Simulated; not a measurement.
# HgS (Fm-3m) in the unnamed code: further runs

One crystal, HgS, is run at these levels: HSE06; tasks: band structure, single point, equation of state.

Everything below comes from runs of the unnamed code. Logs are shortened: lines on timing, memory, paths and dates and some standing lists are left out, and cuts for length are marked.

## (1) Starting point

Symmetry: Fm-3m, No. 225, cubic system. The conventional cell has a = 5.582 Å, b = 5.582 Å, c = 5.582 Å, α = 90.00°, β = 90.00°, γ = 90.00°. Hg (site symmetry m-3m) is surrounded by 6 S at 2.79 Å. S (site symmetry m-3m) has 6 Hg at 2.79 Å as nearest neighbours.

Measurements of this composition are mostly on another form, of space group No. 152.

## (2) Band structure, HSE06

input reads:

```
crystal:
  lattice:
    - [0.0, 2.790765, 2.790765]
    - [2.790765, 0.0, 2.790765]
    - [2.790765, 2.790765, 0.0]
  atoms:
    - { symbol: Hg, position: [0.0, 0.0, 0.0] }
    - { symbol: S, position: [0.5, 0.5, 0.5] }
hamiltonian:
  xc: hse06
  pseudopotentials: { kind: paw }
kpoints:
  mp_grid: { grid: [6, 6, 6] }
  band_path:
    path:
      - [[0.0, 0.0, 0.0], [0.5, 0.0, 0.5], [0.5, 0.25, 0.75], [0.375, 0.375, 0.75], [0.0, 0.0, 0.0], [0.5, 0.5, 0.5], [0.625, 0.25, 0.625], [0.5, 0.25, 0.75], [0.5, 0.5, 0.5], [0.375, 0.375, 0.75]]
      - [[0.625, 0.25, 0.625], [0.5, 0.0, 0.5]]
    npoints: 4
scf:
  occupations: { method: fermi_dirac, width: 0.05 }
  n_extra_bands: 6
output:
  forces: true
  stress: true
  eigenvalues: true
  fatbands: false
  write_density: true
  write_potential: true
  elf: true
  volumetric_format: npy
```

Potentials or basis: unnamed-code PAW.

The program printed:

```text
Warning: output.stress: scf.convergence.dr2_threshold = 1e-7 eV (the SCF's general default) is looser than the 2e-10 eV advised for a printed stress (1e-10 eV for each atom of the cell: 2). What an SCF threshold leaves in a stress goes as its square root, and in the free energy as the threshold itself, and one threshold admits the most on a small cell: of the crystals measured, under no hybrid functional and no lock of the moments, on runs that ended without the residual-converged pass, on stresses that held no estimate of that error, the worst erred by over 100 MPa in a component at 1e-7 eV an atom and by under 5 at 1e-10. Set scf.convergence.dr2_threshold to 2e-10 eV or tighter. The threshold is an SCF's pass mark: one that does not reach it within its budget of iterations ends unconverged, or closes short of it on a stop that the run arms, and scf.convergence.dr2_threshold's page says what that costs each kind of run
Warning: output.stress: scf.exx.energy_threshold = 1e-6 eV is looser than the 2e-8 eV advised for a stress under a hybrid functional (1e-8 eV for each atom of the cell: 2). Every SCF of the exchange loop can meet its threshold on dr2 while the loop round them stops early: no threshold on dr2 bounds what that leaves in the stress. Set scf.exx.energy_threshold to 2e-8 eV or tighter. The threshold is the loop's pass mark: a loop that does not reach it within its budget of cycles ends unconverged, and scf.exx.energy_threshold's page has the law
scf.n_extra_bands = 6 over 13 filled bands (N_el = 26.0): the run solves 19 bands
GPUs: using 1 of 1 available (devices: 1).
Engine: dft, x86_64-unknown-linux-gnu
Pseudopotentials: kind: paw
Pseudopotential: Hg, paw, valence charge 20, recommended cutoff 420 eV (normal), Hg.paw
Pseudopotential: S, paw, valence charge 6, recommended cutoff 420 eV (normal), S.paw
Functional definition: HSE06
  parameter a = 0.25
  parameter omega = 0.11/bohr
  exchange = pbe_x - a*pbe_x_sr(omega) + a*exact_x_sr(omega)
  correlation = pbe_c
device memory: the entry about to start is reckoned to put 0.5 GiB on a device that reports 66.7 GiB free (of which the cap on the GPU budget leaves the run 18.0 GiB)
GPU FFT provider: cuFFT
GPU libraries: cuBLAS 13.8.2, cuFFT 12.4.0, cuSOLVER 12.3.4
Crystal: 2 atoms, lattice volume = 43.471 Å³
Basis set: ecut = 420 eV, 869 PW (Γ), exchange–correlation on 54×54×54 points (8 copies of the dense FFT grid, shifted against one another)
Bands: 19, of which v1, the nominal top of the filled ones, is band 13 counted from 1 (12 counted from 0)
Symmetry: 48 space group operations
Space group: Fm-3m (ITA 225), of the structure as read, at distance tolerance 3.5e-5 Å
k-points: 16 of 216
Non-local potential: Hg, projectors of the file, l = 0: 3, l = 1: 2, l = 2: 2, l = 3: 1
Non-local potential: S, projectors of the file, l = 0: 2, l = 1: 2, l = 2: 2
PAW form: soft (Blöchl's): semilocal exchange-correlation on the pseudo side does not see the compensation charge
PAW frozen core: Hg, regenerated for the run's functional, and the local potential with it (the file was generated under x = pbe(κ = 0.804, μ = 0.2195149727645171), c = pbe(β = 0.06672455060314922))
PAW frozen core: S, regenerated for the run's functional, and the local potential with it (the file was generated under x = pbe(κ = 0.804, μ = 0.2195149727645171), c = pbe(β = 0.06672455060314922))
PAW one-centre angular grid: Hg, 590 points (default); XC on 64 Gauss nodes
PAW one-centre angular grid: S, 110 points (default); XC on 64 Gauss nodes
Initial density: superposition of atomic densities (neutral atoms: chi_scale 0, normalization atom), corrected by the library's trained network
Initial wavefunctions: pseudopotential atomic-orbital guess
GPU buffer pool allocated for 19683 grid points (all kernels)
GPU transforms: local potential and band sums: pruned to the plane-wave sphere, on 25×27×27
Functional: x = pbe(κ = 0.804, μ = 0.2195149727645171), c = pbe(β = 0.06672455060314922), warm-up for x = pbe(κ = 0.804, μ = 0.2195149727645171) + 0.25 (exact − pbe) at short range (hse, ω = 0.20786987370883472 Å⁻¹), c = pbe(β = 0.06672455060314922); HSE06 as pw.x's `hse` composes it (authors' and Libxc's form: `xc: wpbeh`)
SCF iter   1: F=—  HF=-14715.429528 eV  |F-HF|=—  |Δ(HF+E_count)|=         —  Δρ=2.62e-3  dr2=2.61e-3  ethr=1.77e-3  ⟨swp⟩=10.1  Hψ=1429  notcnv=0
preconditioner: auto → none  [insulator: Δε(μ)=0.122 eV  Ē_g=13.167 eV  σ=0.050 eV  W_gap=0.52  n_scr=14 (ndim 8)  ℏωp=23.9 eV  f_vac=0.009  D(μ)=1.70/eV (n_scr^D=14)]
iter 2 solved again at ethr=3.43e-7 eV; its pass at ethr=1.01e-5 eV (dr2=8.93e-5 eV) is discarded
SCF iter   2: F=—  HF=-14715.429007 eV  |F-HF|=—  |Δ(HF+E_count)|=   5.22e-4  Δρ=6.21e-4  dr2=8.81e-5  ethr=3.43e-7  ⟨swp⟩=2.2  Hψ=1346  notcnv=0
SCF iter   3: F=—  HF=-14715.429027 eV  |F-HF|=—  |Δ(HF+E_count)|=   2.06e-5  Δρ=3.21e-4  dr2=2.53e-5  ethr=3.39e-7  ⟨swp⟩=3.0  Hψ=556  notcnv=0
SCF iter   4: F=—  HF=-14715.429039 eV  |F-HF|=—  |Δ(HF+E_count)|=   1.19e-5  Δρ=1.42e-4  dr2=5.18e-6  ethr=9.73e-8  ⟨swp⟩=2.1  Hψ=517  notcnv=0
SCF iter   5: F=—  HF=-14715.429042 eV  |F-HF|=—  |Δ(HF+E_count)|=   2.23e-6  Δρ=2.84e-5  dr2=1.86e-7  ethr=1.99e-8  ⟨swp⟩=3.0  Hψ=564  notcnv=0
SCF iter   6: F=—  HF=-14715.429042 eV  |F-HF|=—  |Δ(HF+E_count)|=   1.02e-7  Δρ=3.65e-6  dr2=2.51e-9  ethr=7.14e-10  ⟨swp⟩=3.0  Hψ=576  notcnv=0
SCF iter   7: F=-14715.429042 eV  HF=-14715.429042 eV  |F-HF|=2.55e-11  |Δ(HF+E_count)|=   1.53e-9  Δρ=4.52e-7  dr2=3.93e-11  ethr=9.65e-12  ⟨swp⟩=3.1  Hψ=635  notcnv=0
SCF 1 converged in 7 iterations: F = -14715.429042 eV  dr2 = 3.93e-11
device memory: the entry about to start is reckoned to put 1.1 GiB on a device that reports 66.7 GiB free (of which the cap on the GPU budget leaves the run 18.0 GiB)
GPU FFT provider: cuFFT
GPU libraries: cuBLAS 13.8.2, cuFFT 12.4.0, cuSOLVER 12.3.4
Initial density: handed on by an earlier stage of this run
Initial wavefunctions: those handed on with the density
GPU buffer pool allocated for 19683 grid points (all kernels)
GPU transforms: local potential and band sums: pruned to the plane-wave sphere, on 25×27×27
Functional: x = pbe(κ = 0.804, μ = 0.2195149727645171) + 0.25 (exact − pbe) at short range (hse, ω = 0.20786987370883472 Å⁻¹), c = pbe(β = 0.06672455060314922); HSE06 as pw.x's `hse` composes it (authors' and Libxc's form: `xc: wpbeh`)
Exchange kernel: α = 0.2500, screened, ω = 0.2079 Å⁻¹, Wigner–Seitz truncation, v(0) = 1046.5701 eV·Å³, q-mesh 6×6×6, nearest image of the exchange supercell L = 23.68 Å, pair-density grid 15×15×15, without the augmentation charges, whose exchange is taken in its separable form by FFT convolution over the k-point mesh (sized by the pseudopotential files, 24×24×24 at the most), smooth part of the exact exchange by density-matrix convolution in up to 2.67 GiB of GPU memory as planned if the GPU has room (build and FFT work areas not counted)
Frozen-core exchange: fock
iter 1 solved again at ethr=8.64e-5 eV; its pass at ethr=1.00e-1 eV (dr2=2.25e-2 eV) is discarded
SCF iter   1: F=—  HF=-14719.210980 eV  |F-HF|=—  |Δ(HF+E_count)|=         —  Δρ=9.89e-3  dr2=2.40e-2  ethr=8.64e-5  ⟨swp⟩=4.1  Hψ=1395  notcnv=0
preconditioner: auto → none  [insulator: Δε(μ)=0.618 eV  Ē_g=15.142 eV  σ=0.050 eV  W_gap=0.63  n_scr=14 (ndim 8)  ℏωp=23.9 eV  f_vac=0.009  D(μ)=0.53/eV (n_scr^D=0)]
SCF iter   2: F=—  HF=-14719.203314 eV  |F-HF|=—  |Δ(HF+E_count)|=   7.67e-3  Δρ=4.01e-3  dr2=4.61e-3  ethr=8.40e-5  ⟨swp⟩=3.0  Hψ=661  notcnv=0
SCF iter   3: F=—  HF=-14719.217976 eV  |F-HF|=—  |Δ(HF+E_count)|=   1.47e-2  Δρ=2.51e-3  dr2=1.45e-3  ethr=9.08e-6  ⟨swp⟩=3.6  Hψ=707  notcnv=0
SCF iter   4: F=—  HF=-14719.217604 eV  |F-HF|=—  |Δ(HF+E_count)|=   3.72e-4  Δρ=5.39e-4  dr2=1.07e-4  ethr=5.02e-6  ⟨swp⟩=2.6  Hψ=556  notcnv=0
SCF iter   5: F=—  HF=-14719.217854 eV  |F-HF|=—  |Δ(HF+E_count)|=   2.50e-4  Δρ=2.78e-4  dr2=2.82e-5  ethr=2.71e-7  ⟨swp⟩=3.0  Hψ=591  notcnv=0
SCF iter   6: F=-14719.217847 eV  HF=-14719.217847 eV  |F-HF|=4.91e-8  |Δ(HF+E_count)|=   6.63e-6  Δρ=3.30e-5  dr2=2.93e-6  ethr=9.79e-8  ⟨swp⟩=3.3  Hψ=644  notcnv=0
SCF 2 stopped early in 6 iterations: F = -14719.217847 eV  dr2 = 2.93e-6
hybrid outer 1: dexx = +1.763e-2 eV, tail = 3.82e-5 eV
GPU FFT provider: cuFFT
GPU libraries: cuBLAS 13.8.2, cuFFT 12.4.0, cuSOLVER 12.3.4
GPU buffer pool allocated for 19683 grid points (all kernels)
GPU transforms: local potential and band sums: pruned to the plane-wave sphere, on 25×27×27
Exchange kernel: α = 0.2500, screened, ω = 0.2079 Å⁻¹, Wigner–Seitz truncation, v(0) = 1046.5701 eV·Å³, q-mesh 6×6×6, nearest image of the exchange supercell L = 23.68 Å, pair-density grid 15×15×15, without the augmentation charges, whose exchange is taken in its separable form by FFT convolution over the k-point mesh (sized by the pseudopotential files, 24×24×24 at the most), smooth part of the exact exchange by density-matrix convolution in up to 2.67 GiB of GPU memory as planned if the GPU has room (build and FFT work areas not counted)
Frozen-core exchange: fock
SCF iter   1: F=—  HF=-14719.217827 eV  |F-HF|=—  |Δ(HF+E_count)|=         —  Δρ=7.44e-5  dr2=1.15e-6  ethr=7.35e-7  ⟨swp⟩=4.5  Hψ=762  notcnv=0
preconditioner: auto → none  [insulator: Δε(μ)=0.695 eV  Ē_g=15.103 eV  σ=0.050 eV  W_gap=0.63  n_scr=14 (ndim 8)  ℏωp=23.9 eV  f_vac=0.009  D(μ)=0.53/eV (n_scr^D=0)]
SCF iter   2: F=—  HF=-14719.217827 eV  |F-HF|=—  |Δ(HF+E_count)|=   3.47e-7  Δρ=1.98e-5  dr2=8.45e-8  ethr=4.19e-9  ⟨swp⟩=3.0  Hψ=603  notcnv=0
SCF iter   3: F=—  HF=-14719.217827 eV  |F-HF|=—  |Δ(HF+E_count)|=   1.76e-7  Δρ=5.34e-6  dr2=2.08e-8  ethr=1.76e-10  ⟨swp⟩=4.5  Hψ=775  notcnv=0  defer=2
SCF iter   4: F=-14719.217827 eV  HF=-14719.217827 eV  |F-HF|=7.28e-11  |Δ(HF+E_count)|=   5.02e-9  Δρ=9.56e-7  dr2=4.56e-10  ethr=5.45e-11  ⟨swp⟩=3.1  Hψ=655  notcnv=0
SCF 3 converged in 4 iterations: F = -14719.217827 eV  dr2 = 4.56e-10
  Residual-converged pass: ⟨swp⟩=2.2  Hψ=513  notcnv=0  max |occ|·‖R‖ = 2.4e-6 eV (tolerance 2.4e-6 eV)  dr2=4.60e-10  dr2_onsite=4.01e-11  max |Δocc| = 2.3e-13
hybrid outer 2: dexx = +3.995e-7 eV, tail = 2.29e-8 eV, Δε = 2.45e-3 eV (about 6.32e-5 eV left of the loop's levels)
device memory: the entry about to start is reckoned to put 0.4 GiB on a device that reports 66.7 GiB free (of which the cap on the GPU budget leaves the run 18.0 GiB)
NSCF: frozen V_eff on 42 k-points, pencils in batches of 32, up to order 84
hybrid SCF converged: 2 outer / 10 inner (+7 warm-up), last move |dexx| = 4.00e-7 eV, tail = 2.29e-8 eV
Stability not checked: this state was not tested for a lower state beside it, because the functional holds exact exchange (a hybrid, or Hartree-Fock), whose exchange loop this test does not read (fock_operator; see scf.lower_state_search)
Free energy (F): -14719.217827 eV
Frozen-core exchange: fock
Harris-Foulkes:  -14719.217827 eV  (|F-HF|=7.28e-11)
Internal energy: -14719.213358 eV  (E = F + TS)
E sigma→0 (E₀):  -14719.215593 eV
Entropy (-TS):   -0.004469 eV (-2.234 meV/atom)
Fermi energy:    9.903514 eV
--- Per-component energies (eV) ---
  E_band       = -495.849086
  E_kinetic    = 706.768126
  E_local      = -3045.662046  (includes V_loc(G=0)·N_el)
  E_nonlocal   = 105.476825
  E_hartree    = 1296.247698
  E_xc         = -252.205663
  E_vxc        = -275.891658  (∫ρ·V_xc dr)
  E_exx        = -88.788244  (= α·E_x^exact, valence–valence)
  E_paw        = -10523.176570  (= ΣΔE_a)
  E_vpaw       = -401.460756  (= ΣTr[D̂ρ^β])
  E_aug_tail   = 0.000944  (compensation charges beyond the density's cutoff)
  E_ewald      = -2915.948986
  E_core_change = -1.925442  (= ΣΔE_core)
  E_smearing   = -0.004469  (= −TS)
  E_closure    = 0.000000  (closes the sum)
  Σ components = -14719.217827   (vs F -14719.217827, Δ=1.82e-12)
--- Forces (eV/Å), atoms counted from 1 ---
  atom   1  Hg     0.00000000    -0.00000000     0.00000000
  atom   2  S      0.00000000    -0.00000000    -0.00000000
  max |Σ_I F_I| component: 4.89e-29 eV/Å
--- Stress (GPa, compression-positive) ---
       -2.586919       0.000000       0.000000
        0.000000      -2.586919      -0.000000
        0.000000       0.000000      -2.586919
  P = ⅓ Tr σ = -2.5869 GPa (-25.869 kbar)
--- Band table (eV; the first three rows and the last of 16) ---
  k-point 0: bands = ["-109.0794", "-56.3056", "-56.3056", "-56.3056", "-4.6896", "2.4567", "2.4567", "2.4699", "2.4699", "2.4699", "8.4876", "8.4876", "8.4876", "9.5895", "20.3622", "20.3622", "20.3622", "21.4024", "22.0242"]
  k-point 1: bands = ["-109.0794", "-56.3059", "-56.3056", "-56.3056", "-4.4363", "2.3035", "2.3035", "2.4053", "2.5459", "2.5459", "6.4823", "8.8136", "8.8136", "11.6972", "18.0255", "19.2141", "19.2141", "21.3005", "21.3350"]
  k-point 2: bands = ["-109.0794", "-56.3065", "-56.3057", "-56.3057", "-3.8339", "2.0254", "2.0254", "2.0923", "2.7064", "2.7064", "4.8045", "9.4979", "9.4979", "13.4553", "16.0913", "17.1487", "17.1487", "21.6684", "22.3182"]
  k-point 15: bands = ["-109.0794", "-56.3060", "-56.3058", "-56.3058", "-3.5834", "2.2623", "2.3124", "2.6139", "2.8956", "3.3890", "5.6956", "6.1761", "6.7076", "11.5870", "17.5817", "18.3474", "18.9308", "22.6757", "24.1994"]
```

It took 44 s on 1 × NVIDIA H100 80GB HBM3 with 2 threads of AMD EPYC 7R13 (Zen 3), shared host; peak memory 2.1 GiB.

Results:

```yaml
Free_energy: -14719.2178 eV
Pressure: -2.6 GPa
Band_gap_on_the_k_mesh: none (metal or under the smearing width)
```

Levels at the corners of the path, in eV from the Fermi level:
```tsv
point	band 10	band 11	band 12	band 13	band 14	band 15	band 16	band 17
Γ	-7.43	-1.42	-1.42	-1.42	-0.31	10.46	10.46	10.46
X	-6.34	-4.84	-2.76	-2.76	-1.16	7.35	10.10	11.74
W	-6.55	-3.86	-3.67	-3.67	2.80	7.18	8.24	8.24
K	-6.73	-4.45	-4.11	-1.74	1.39	7.20	8.99	9.46
Γ	-7.43	-1.42	-1.42	-1.42	-0.31	10.46	10.46	10.46
L	-7.11	-5.59	-0.03	-0.03	3.79	5.88	6.38	6.38
U	-6.73	-4.45	-4.11	-1.74	1.39	7.20	8.99	9.46
W	-6.55	-3.86	-3.67	-3.67	2.80	7.18	8.24	8.24
L	-7.11	-5.59	-0.03	-0.03	3.79	5.88	6.38	6.38
K	-6.73	-4.45	-4.11	-1.74	1.39	7.20	8.99	9.46
U	-6.73	-4.45	-4.11	-1.74	1.39	7.20	8.99	9.46
X	-6.34	-4.84	-2.76	-2.76	-1.16	7.35	10.10	11.74
```

Caveat: spin-orbit coupling is left out, which moves the levels of the heavy elements; the PAW data sets come from PBE, with cores solved anew for the run's functional, which leaves a small shift of forces and pressure; the thresholds are loose for stress.

(Continued in part 2 of 2.)
